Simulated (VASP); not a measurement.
# SrVO₃, DFT+U run: which settings are enough?

SrVO₃, Pm-3m (no. 221), 10 atoms in the cell. PBE, DFT+U; PAW potentials Sr_sv, V_sv, O (PBE set). VASP 6.6.1.

Wanted: pressure within 0.5 GPa; gap within 0.02 eV; site moments within 0.02 μB; forces within 0.01 eV/Å.

U: 3 eV on V d; Moments started: antiparallel; LDAUTYPE: 2.

POSCAR:
```
SrVO3
1.0
    3.8409000000      3.8409000000      0.0000000000
    3.8409000000      0.0000000000      3.8409000000
    3.8409000000      0.0000000000     -3.8409000000
Sr V O
2 2 6
Direct
    0.5000000000      0.2500000000      0.7500000000
    0.5000000000      0.7500000000      0.2500000000
    0.0000000000      0.0000000000      0.0000000000
    0.0000000000      0.5000000000      0.5000000000
    0.0000000000      0.2500000000      0.7500000000
    0.0000000000      0.7500000000      0.2500000000
    0.5000000000      0.7500000000      0.7500000000
    0.5000000000      0.2500000000      0.2500000000
    0.0000000000      0.2500000000      0.2500000000
    0.0000000000      0.7500000000      0.7500000000
```

The series start from LMAXMIX: 4; Density mixing: linear for magnets; Electronic algorithm: Normal; k-point spacing (1/Å): 0.35; Cutoff (eV): 430; Precision mode: Accurate. Each series keeps the choices made before it, and each single choice may use up half of a tolerance.

## LMAXMIX

| LMAXMIX | Pressure (GPa) | Gap (eV) | Site moments, largest deviation (μB) | Forces, largest deviation (eV/Å) | SCF iterations | Time (s) |
|---|---|---|---|---|---|---|
| 4 | 4.32 | 0.000 | 0.000 | 0.000 | 26 | 65 |
| 2 | 4.34 | 0.000 | 0.000 | 0.000 | 20 | 61 |

Chosen: 4; no other choice that stays within half of the tolerance saves 30 % of the time.

## Density mixing

| Density mixing | Pressure (GPa) | Gap (eV) | Site moments, largest deviation (μB) | Forces, largest deviation (eV/Å) | SCF iterations | Time (s) |
|---|---|---|---|---|---|---|
| linear for magnets | 4.32 | 0.000 | 0.000 | 0.000 | 26 | 65 |
| default | 4.31 | 0.000 | 0.000 | 0.000 | 17 | 52 |
| AMIX 0.2, AMIX_MAG 0.8 | 4.25 | 0.000 | 0.000 | 0.000 | 17 | 50 |

Chosen: linear for magnets.

## Electronic algorithm

| Electronic algorithm | Pressure (GPa) | Gap (eV) | Site moments, largest deviation (μB) | Forces, largest deviation (eV/Å) | SCF iterations | Time (s) |
|---|---|---|---|---|---|---|
| Normal | 4.32 | 0.000 | 0.000 | 0.000 | 26 | 65 |
| Fast | 4.29 | 0.000 | 0.000 | 0.000 | 24 | 83 |
| All | 4.29 | 0.000 | 0.001 | 0.000 | 28 | 68 |
| Damped | 4.28 | 0.000 | 0.001 | 0.000 | 199 | 384 |

Chosen: Normal.

## k-point spacing (1/Å)

| k-point spacing (1/Å) | Pressure (GPa) | Gap (eV) | Site moments, largest deviation (μB) | Forces, largest deviation (eV/Å) | SCF iterations | Time (s) |
|---|---|---|---|---|---|---|
| 0.6 | 5.16 | 0.000 | 0.119 | 0.000 | 18 | 27 |
| 0.45 | 4.42 | 0.000 | 0.015 | 0.000 | 18 | 48 |
| 0.35 | 4.32 | 0.000 | 0.022 | 0.000 | 26 | 65 |
| 0.27 | 4.42 | 0.000 | 0.009 | 0.000 | 19 | 315 |
| 0.2 (reference) | 4.40 | 0.000 | 0.000 | 0.000 | 19 | 670 |

Chosen: 0.27, the loosest value from which every tighter one stays within half of the tolerance.

## Cutoff (eV)

| Cutoff (eV) | Pressure (GPa) | Gap (eV) | Site moments, largest deviation (μB) | Forces, largest deviation (eV/Å) | SCF iterations | Time (s) |
|---|---|---|---|---|---|---|
| 300 | -33.02 | 0.000 | 0.002 | 0.000 | 19 | 134 |
| 360 | -6.26 | 0.000 | 0.000 | 0.000 | 19 | 208 |
| 430 | 4.42 | 0.000 | 0.001 | 0.000 | 19 | 315 |
| 520 | 6.94 | 0.000 | 0.001 | 0.000 | 19 | 315 |
| 700 (reference) | 6.65 | 0.000 | 0.000 | 0.000 | 17 | 477 |

Chosen: 700; the next looser run is off by more than half of the tolerance, so convergence isn't shown beyond this value.

## Precision mode

| Precision mode | Pressure (GPa) | Gap (eV) | Site moments, largest deviation (μB) | Forces, largest deviation (eV/Å) | SCF iterations |
|---|---|---|---|---|---|
| Accurate | 6.65 | 0.000 | 0.000 | 0.000 | 17 |
| Normal | 6.65 | 0.000 | 0.000 | 0.000 | 17 |

Chosen: Normal; it ran faster than the first row here, though the host's load varied.

## All choices together

| Input | Pressure (GPa) | Gap (eV) | Site moments, largest deviation (μB) | Forces, largest deviation (eV/Å) |
|---|---|---|---|---|
| chosen settings | 6.65 | 0.000 | 0.009 | 0.000 |
| reference settings throughout | 6.65 | 0.000 | 0.000 | 0.000 |

The chosen settings stay within the tolerance of the reference run, but the reference itself isn't shown to be converged in: Cutoff (eV).

## The input

INCAR:
```
SYSTEM = SrVO3
PREC     = Normal         ! precision mode
ENCUT    = 700            ! plane-wave cutoff, eV
EDIFF    = 1E-6           ! SCF threshold, eV
NELM     = 200            ! most SCF steps
ALGO     = Normal         ! electronic algorithm
ISMEAR   = 0              ! smearing method
SIGMA    = 0.05           ! smearing width, eV
LREAL    = .False.        ! projectors in reciprocal space
LASPH    = .True.         ! aspherical terms in the spheres
LMAXMIX  = 4              ! l up to which the mixer works
LORBIT   = 11             ! projections on sites
LWAVE    = .False.        ! write WAVECAR
LCHARG   = .False.        ! write CHGCAR
GGA      = PE             ! functional
ISPIN    = 2              ! spin polarisation
MAGMOM   = 0 0 3 -3 0 0 0 0 0 0 ! initial moments
ISIF     = 2              ! what is computed and relaxed
AMIX     = 0.2          
BMIX     = 1E-4         
AMIX_MAG = 0.8          
BMIX_MAG = 1E-4         
LDAU     = .True.         ! DFT+U
LDAUTYPE = 2            
LDAUL    = -1 2 -1        ! shell
LDAUU    = 0 3 0          ! U, eV
LDAUJ    = 0 0 0        
LDAUPRINT= 1             
```

KPOINTS:
```
Automatic mesh
0
Gamma
  7 6 6
  0 0 0
```

Commands:
```
cat potpaw_PBE.64/Sr_sv/POTCAR potpaw_PBE.64/V_sv/POTCAR potpaw_PBE.64/O/POTCAR > POTCAR
mpirun -np 4 vasp_std > vasp.out
```

Limits: The series keep one set of starting moments; where a partly filled shell comes out metallic, symmetry may have kept it evenly filled; a lower state with a gap may exist; the moments are antiparallel here, which needn't be the real order.

The chosen input took VASP 6.6.1 287 s on 4 cores (Intel Xeon Platinum 8259CL @ 2.50GHz (Skylake/Cascade Lake)), a shared host.

## An input that fails: wrong count of Hubbard values

VASP's message: Error reading item LDAUU from file INCAR. Error code was IERR= 5.

Changes against the starting input:
```
- NELM = 200
- LDAUL = -1 2 -1
- LDAUU = 0 3 0
+ NELM = 60
+ LDAUL = 2 2 2 2 2
+ LDAUU = 4
```
